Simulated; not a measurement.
Input of a run:

Contents of input.yaml:

```yaml
crystal:
  lattice:
    - [3.086, 0.0, 0.0]
    - [-1.543, 2.6725543961, 0.0]
    - [0.0, 0.0, 3.306]
  atoms:
    - { symbol: Nb, position: [0.0, 0.0, 0.0] }
    - { symbol: B, position: [0.6666666667, 0.3333333333, 0.5] }
    - { symbol: B, position: [0.3333333333, 0.6666666667, 0.5] }
hamiltonian:
  xc: pbesol
  pseudopotentials: { kind: paw }
kpoints:
  mp_grid: { grid: [10, 10, 8] }
scf:
  occupations: { method: fermi_dirac, width: 0.05 }
output:
  forces: true
  stress: true
  eigenvalues: true
```

Potentials or basis: built-in PAW.

Command:

```sh
$ dft run input.yaml --threads 2 --pin off --max-ram 5632MiB --backend cpu --events-out ev --progress --plain --runs-dir out
```

Question: Estimate the band gap on the k mesh.

Answer: None (metal or under the smearing width).

Question: What does it give for the pressure?

Answer: 0.5 GPa.

Stress tensor (GPa, compression positive):
```
 1.24  0.00  0.00
 0.00  1.24  0.00
 0.00  0.00 -1.07
```

Caveat: the PAW data sets come from PBE, with cores solved anew for the run's functional, which leaves a small shift of forces and pressure.
